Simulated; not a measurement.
Level of theory: DFT PBE, scalar-relativistic, plane waves, PAW. All cells share a 420 eV cutoff and Γ-centred k meshes spaced at most about 0.3 Å⁻¹ (2π included). No spin polarisation.

All energies are static (0 K, no zero-point motion).

Two forms of YAl₂N₃ were relaxed alike.

A.

```cif
data_structure
_symmetry_space_group_name_H-M 'I4/mmm'
_symmetry_Int_Tables_number 139
_cell_length_a 3.2267
_cell_length_b 3.2267
_cell_length_c 12.7693
_cell_angle_alpha 90.000
_cell_angle_beta 90.000
_cell_angle_gamma 90.000
_cell_volume 132.95
loop_
_atom_site_label
_atom_site_type_symbol
_atom_site_symmetry_multiplicity
_atom_site_Wyckoff_symbol
_atom_site_fract_x
_atom_site_fract_y
_atom_site_fract_z
_atom_site_occupancy
Y1 Y 2 b 0.50000 0.50000 0.00000 1
Al1 Al 4 e 0.50000 0.50000 0.32772 1
N1 N 4 e 0.50000 0.50000 0.17863 1
N2 N 2 a 0.00000 0.00000 0.00000 1
```

B.

```cif
data_structure
_symmetry_space_group_name_H-M 'Cmc2_1'
_symmetry_Int_Tables_number 36
_cell_length_a 3.3126
_cell_length_b 17.4756
_cell_length_c 5.2688
_cell_angle_alpha 90.000
_cell_angle_beta 90.000
_cell_angle_gamma 90.000
_cell_volume 305.01
loop_
_atom_site_label
_atom_site_type_symbol
_atom_site_symmetry_multiplicity
_atom_site_Wyckoff_symbol
_atom_site_fract_x
_atom_site_fract_y
_atom_site_fract_z
_atom_site_occupancy
Y1 Y 4 a 0.00000 0.61816 0.97020 1
Al1 Al 4 a 0.00000 0.71682 0.45673 1
Al2 Al 4 a 0.00000 0.94595 0.99608 1
N1 N 4 a 0.50000 0.75440 0.30303 1
N2 N 4 a 0.50000 0.54486 0.85598 1
N3 N 4 a 0.50000 0.89153 0.91796 1
```

Problem. Which is lower in energy, and by how much?

Solution. B is lower, by 288 meV/atom. A has Y and Al ordered on rock salt sites, space group I4/mmm (No. 139), 11.1 Å³/atom and a gap of 0.94 eV on its mesh; B has Y and Al ordered on wurtzite sites, space group Cmc2_1 (No. 36), 12.7 Å³/atom and a gap of 2.69 eV. Counting N atoms around Al and Y (those within 1.25 times the shortest such distance or 1.15 times the sum of covalent radii; a plus sign parts nearer from farther groups), A has Y 6, Al 1+5 and B has Y 4+1, Al 4. The lower one is the more open, so pressure narrows the difference. Origin: A, invented; B, invented, then shaken at random and relaxed again. The lowest form computed isn't among them: it has Y and Al ordered on wurtzite sites, space group Cmc2_1 (No. 36), 12.6 Å³/atom, is reached from a Materials Project cell and lies 71 meV/atom below the best shown.

Kohn–Sham gaps at this level usually fall short of measured ones. Cells relaxed within their symmetry can be saddle points. Some structure types and database cells were kept out of the candidates from the start, so a known form may be missing.
